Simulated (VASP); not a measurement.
# VH2 (Fm-3m) in VASP: phonons with PBE

Aim: the phonons of VH2 with PBE.

Everything below comes from runs of VASP 6.6.1. Logs are shortened: lines on timing, memory, paths and dates and some standing lists are left out, and cuts for length are marked.

## 1. The structure

It takes space group Fm-3m (No. 225, cubic). Conventional cell: a = 4.215 Å, b = 4.215 Å, c = 4.215 Å, α = 90.00°, β = 90.00°, γ = 90.00°. V (site symmetry m-3m) has 8 H at 1.83 Å as nearest neighbours. H (site symmetry -43m) is surrounded by 4 V at 1.83 Å.

## 2. Phonons, PBE

File INCAR:

```
SYSTEM = VH2
  PREC = Accurate
  ENCUT = 520
  EDIFF = 1E-8
  ISMEAR = -1
  SIGMA = 0.15
  LREAL = .FALSE.
  LASPH = .TRUE.
  NELM = 100
  ALGO = Normal
  ISIF = 2
  LWAVE = .FALSE.
  LCHARG = .FALSE.
  GGA = PE
  NBANDS = 14
  IBRION = 8
  NSW = 1
```

File KPOINTS:

```
regular mesh
0
G
  16 16 16
  0 0 0
```

File POSCAR:

```
VH2
1.0
    0.0000000000      2.1076070191      2.1076070191
    2.1076070191      0.0000000000      2.1076070191
    2.1076070191      2.1076070191      0.0000000000
V H
1 2
Direct
    0.0000000000      0.0000000000      0.0000000000
    0.2500000000      0.2500000000      0.2500000000
    0.7500000000      0.7500000000      0.7500000000
```

Potentials or basis: VASP PAW PBE potentials, release 64 (V_sv, H).

Started as:

```console
cat potpaw_PBE.64/V_sv/POTCAR potpaw_PBE.64/H/POTCAR > POTCAR
mpirun -np 1 vasp_std > vasp.out
```

OUTCAR:

```text
SYSTEM = VH2
   PREC = Accurate
   ENCUT = 520
   EDIFF = 1E-8
   ISMEAR = -1
   LREAL = .FALSE.
   LASPH = .TRUE.
   NELM = 100
   ISIF = 2
   GGA = PE
   IBRION = 8
   NSW = 1

 ion  position               nearest neighbor table
   1  0.000  0.000  0.000-   2 1.83   3 1.83   3 1.83   3 1.83   2 1.83   2 1.83   3 1.83   2 1.83

   2  0.250  0.250  0.250-   1 1.83   1 1.83   1 1.83   1 1.83
   3  0.750  0.750  0.750-   1 1.83   1 1.83   1 1.83   1 1.83

  LATTYP: Found a face centered cubic cell.
 ALAT       =     4.2152140382

  Lattice vectors:

 A1 = (   0.0000000000,   2.1076070191,   2.1076070191)
 A2 = (   2.1076070191,   0.0000000000,   2.1076070191)
 A3 = (   2.1076070191,   2.1076070191,   0.0000000000)

Analysis of symmetry for initial positions (statically):
=====================================================================
 Subroutine PRICEL returns:
 Original cell was already a primitive cell.

 Routine SETGRP: Setting up the symmetry group for a
 face centered cubic supercell.

 Subroutine GETGRP returns: Found 48 space group operations
 (whereof 48 operations were pure point group operations)
 out of a pool of 48 trial point group operations.

The static configuration has the point symmetry O_h .

Analysis of symmetry for dynamics (positions and initial velocities):
=====================================================================
 Subroutine PRICEL returns:
 Original cell was already a primitive cell.

 Routine SETGRP: Setting up the symmetry group for a
 face centered cubic supercell.

 Subroutine GETGRP returns: Found 48 space group operations
 (whereof 48 operations were pure point group operations)
 out of a pool of 48 trial point group operations.

The dynamic configuration has the point symmetry O_h .

 Subroutine INISYM returns: Found 48 space group operations
 (whereof 48 operations are pure point group operations),
 and found     1 'primitive' translations

----------------------------------------------------------------------------------------

                                     Primitive cell

  volume of cell :      18.7240

  direct lattice vectors                    reciprocal lattice vectors
     0.000000000  2.107607019  2.107607019    -0.237235877  0.237235877  0.237235877
     2.107607019  0.000000000  2.107607019     0.237235877 -0.237235877  0.237235877
     2.107607019  2.107607019  0.000000000     0.237235877  0.237235877 -0.237235877

  length of vectors
     2.980606431  2.980606431  2.980606431     0.410904593  0.410904593  0.410904593

  position of ions in fractional coordinates (direct lattice)
     0.000000000  0.000000000  0.000000000
     0.250000000  0.250000000  0.250000000
     0.750000000  0.750000000  0.750000000

  ion indices of the primitive-cell ions
   primitive index   ion index
                 1           1
                 2           2
                 3           3

----------------------------------------------------------------------------------------

 KPOINTS: regular mesh

Automatic generation of k-mesh.
 Grid dimensions read from file:
 generate k-points for:   16   16   16

 Generating k-lattice:
[... 106 lines left out ...]
  ext. energy  EPLUGINS =         0.00000000
  ---------------------------------------------------
  free energy    TOTEN  =       -16.44651263 eV

  energy without entropy =      -16.33113329  energy(sigma->0) =      -16.38882296

 E-fermi :   8.4689     XC(G=0): -12.3207

 val. band max:        8.4523864266   @ k =   0.5000   0.2500   0.1250
 cond. band min:       8.4993602288   @ k =   0.2500   0.2500   0.0000
 fundamental gap:      0.0469738022
 Fermi energy:         8.4689104121

 k-point     1 :       0.0000    0.0000    0.0000
  band No.  band energies     occupation
      1     -56.0591      2.00000
      2     -29.7399      2.00000
      3     -29.7399      2.00000
      4     -29.7399      2.00000
      5      -3.0732      2.00000
      6       7.5207      1.99641
      7       7.5207      1.99641
      8       7.5207      1.99641
      9       9.2640      0.00993
     10       9.2640      0.00993
     11       9.5847      0.00118
     12      24.4950      0.00000
     13      25.9591      0.00000
     14      25.9591      0.00000
[... 377 lines left out ...]
      1     -56.0536      2.00000
      2     -29.7754      2.00000
      3     -29.7498      2.00000
      4     -29.7426      2.00000
      5      -2.7941      2.00000
      6       6.3701      2.00000
      7       7.6247      1.99283
      8       7.6317      1.99249
      9       9.1413      0.02235
     10       9.2700      0.00954
     11      10.8840      0.00000
     12      22.3869      0.00000
     13      24.8936      0.00000
     14      25.7861      0.00000

 [... further k-points ...]

------------------------ aborting loop because EDIFF is reached ----------------------------------------

  FORCE on cell =-STRESS in cart. coord.  units (eV):
  Direction    XX          YY          ZZ          XY          YZ          ZX
  --------------------------------------------------------------------------------------
  -------------------------------------------------------------------------------------
  Total        0.0132202      0.0132202      0.0132202      0.0000000      0.0000000     -0.0000000
  in kB        1.1312227      1.1312227      1.1312227      0.0000000      0.0000000     -0.0000000
  external PRESSURE =       1.1312227 kB  Pullay stress =       0.0000000 kB

 VOLUME and BASIS-vectors are now :
 -----------------------------------------------------------------------------
  energy-cutoff  :      520.00
  volume of cell :       18.72
      direct lattice vectors                 reciprocal lattice vectors
     0.000000000  2.107607019  2.107607019    -0.237235877  0.237235877  0.237235877
     2.107607019  0.000000000  2.107607019     0.237235877 -0.237235877  0.237235877
     2.107607019  2.107607019  0.000000000     0.237235877  0.237235877 -0.237235877

 POSITION                                       TOTAL-FORCE (eV/Angst)
 -----------------------------------------------------------------------------------
      0.00000      0.00000      0.00000         0.000000     -0.000000      0.000000
      1.05380      1.05380      1.05380         0.000000      0.000000      0.000000
      3.16141      3.16141      3.16141        -0.000000     -0.000000     -0.000000
 -----------------------------------------------------------------------------------
    total drift:                               -0.000000      0.000000      0.000000

  FREE ENERGIE OF THE ION-ELECTRON SYSTEM (eV)
  ---------------------------------------------------
  free  energy   TOTEN  =       -16.4465126345 eV

  energy  without entropy=      -16.3311332889  energy(sigma->0) =      -16.38882296

[... ionic steps 2 to 3 ...]

--------------------------------------- Ionic step        4  -------------------------------------------

------------------------ aborting loop because EDIFF is reached ----------------------------------------

[... ionic steps 5 to 6 ...]

--------------------------------------- Ionic step        7  -------------------------------------------

 Free energy of the ion-electron system (eV)
  ---------------------------------------------------
  ---------------------------------------------------
  free energy    TOTEN  =        -0.01789613 eV

  energy without entropy =       -0.01789613

------------------------ aborting loop because EDIFF is reached ----------------------------------------

 INTERNAL STRAIN TENSOR  FOR ION    2  DIRECTION 1   (eV/Angst):
 -----------------------------------------------------------------------------
    -0.00074  0.00000  0.00000
     0.00000  0.00023 -4.32962
     0.00000 -4.32962  0.00023

 INTERNAL STRAIN TENSOR FOR ION    3 for displacements in x,y,z  (eV/Angst):
          X           Y           Z          XY          YZ          ZX
  --------------------------------------------------------------------------------
  x     0.00000     0.00000     0.00000     0.00000     4.32962     0.00000
  y     0.00000     0.00000     0.00000     0.00000     0.00000     4.32962
  z     0.00000     0.00000     0.00000     4.32962     0.00000     0.00000

 SECOND DERIVATIVES (NOT SYMMETRIZED)
 ------------------------------------
               1X          1Y          1Z          2X          2Y          2Z          3X          3Y          3Z
  1X    -9.318904    0.000000    0.000000    4.659452    0.000000    0.000000    4.659452    0.000000    0.000000
  1Y     0.000000   -9.318904    0.000000    0.000000    4.659452    0.000000    0.000000    4.659452    0.000000
  1Z     0.000000    0.000000   -9.318904    0.000000    0.000000    4.659452    0.000000    0.000000    4.659452
  2X     4.666308    0.000000    0.000000   -5.696487    0.000000    0.000000    1.030178    0.000000   -0.000000
  2Y     0.000000    4.666308    0.000000    0.000000   -5.696487    0.000000    0.000000    1.030178    0.000000
  2Z     0.000000    0.000000    4.666308    0.000000    0.000000   -5.696487   -0.000000    0.000000    1.030178
  3X     4.666308    0.000000    0.000000    1.030178    0.000000   -0.000000   -5.696487    0.000000    0.000000
  3Y     0.000000    4.666308    0.000000    0.000000    1.030178    0.000000    0.000000   -5.696487    0.000000
  3Z     0.000000    0.000000    4.666308   -0.000000    0.000000    1.030178    0.000000    0.000000   -5.696487

 Eigenvectors and eigenvalues of the dynamical matrix
 ----------------------------------------------------

   1 f  =   40.546244 THz   254.759564 2PiTHz 1352.477114 cm-1   167.685715 meV
             X         Y         Z           dx          dy          dz
      0.000000  0.000000  0.000000    -0.000000    0.000000   -0.000000
      1.053804  1.053804  1.053804     0.012371   -0.706999   -0.000000
      3.161411  3.161411  3.161411    -0.012371    0.706999    0.000000
[... 43 lines left out ...]
   9 f/i=    0.004822 THz     0.030300 2PiTHz    0.160860 cm-1     0.019944 meV
             X         Y         Z           dx          dy          dz
      0.000000  0.000000  0.000000     0.059170   -0.973328    0.106805
      1.053804  1.053804  1.053804     0.008284   -0.136272    0.014953
      3.161411  3.161411  3.161411     0.008284   -0.136272    0.014953

--------------------------------------------------------------------------------------------------------

 ELASTIC MODULI CONTR FROM IONIC RELAXATION (kBar)
 Direction    XX          YY          ZZ          XY          YZ          ZX
 --------------------------------------------------------------------------------
 XX          -0.0000     -0.0000     -0.0000     -0.0000     -0.0000     -0.0000
 YY          -0.0000     -0.0000     -0.0000     -0.0000     -0.0000     -0.0000
 ZZ          -0.0000     -0.0000     -0.0000     -0.0000     -0.0000     -0.0000
 XY          -0.0000     -0.0000      0.0000   -476.9153      0.0000     -0.0000
 YZ          -0.0000     -0.0000     -0.0000      0.0000   -476.9153     -0.0000
 ZX          -0.0000     -0.0000     -0.0000     -0.0000     -0.0000   -476.9153
 --------------------------------------------------------------------------------
```

Wall time 4 min (1 thread of Intel Xeon Platinum 8488C (Sapphire Rapids), shared host); peak memory 0.45 GiB.

Results:

| Property | Result |
| --- | --- |
| Highest phonon frequency at Γ, LO-TO splitting left out | 1352 cm⁻¹ |

Phonon frequencies in cm⁻¹ (negative: imaginary):
```csv
q point,frequencies
"(0.000, 0.000, 0.000)",0 0 0 1148 1148 1148 1352 1352 1352
```
